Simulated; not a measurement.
NaGdS₂ (R-3m); volume scaled by 0.94.

```
Na Gd S
1.0
     1.96593    1.13503    6.49074
    -1.96593    1.13503    6.49074
     0.00000   -2.27006    6.49074
Na Gd S
1 1 2
Cartesian
  0.0000 0.0000 0.0000
  0.0000 0.0000 9.7361
  0.0000 0.0000 4.7380
  0.0000 0.0000 14.7342
```

The reference geometry is a measured structure from COD; nothing is relaxed.

Settings: LDA, 7×7×7 k mesh, Fermi–Dirac smearing of 0.03 eV. PAW means the program on its default frozen-core files. Site moments are integrated in spheres about the atoms. Start moments (μB): Gd2 7.

The self-consistent cycle went as follows.

```tsv
iteration	Harris–Foulkes energy less the last (meV)	density residual (eV)	M (μB)	∫|m| (μB)
1	-539.909	2.9e+00	6.9999	7.0001
2	43.053	6.9e-01	7.0000	7.0003
3	134.412	7.4e-02	7.0000	7.0004
4	43.148	2.8e-02	7.0000	7.0057
5	0.328	2.3e-03	7.0000	7.0234
6	0.040	9.5e-05	7.0000	7.0284
7	0.000	8.8e-06	7.0000	7.0279
8	0.000	5.4e-07	7.0000	7.0281
9	0.000	1.6e-08	7.0000	7.0282
10	0.000	5.1e-09	7.0000	7.0282
```

Site moments (μB): Na1 0.00, Gd2 6.87, S3 0.00, S4 0.00. Cell moment 7.00 μB.

The PAW files were made with PBE; the program remakes their cores once for the run's functional and then keeps them frozen. Without U a semilocal functional puts the f levels too near the Fermi level, which can change moments and the order of magnetic states; site and cell moments are spin moments. Spin–orbit coupling is left out although heavy atoms are present. With open f shells a run can end in a state that isn't the lowest. The magnetic state is the one that this cell and start allow. It needn't be the compound's measured order, which may need a larger cell or be absent.

Time and hardware: the run behind this (4 atoms in its input) needed 7.3 s of wall time on 2 threads of Arm Neoverse V2, with a peak memory of 0.5 GiB. Launch command: `dft run input.yaml --threads 2 --pin off --max-ram 6144MiB --backend cpu --events-out ev --progress --plain --runs-dir out`. The host was shared with other jobs. The program was a development build.
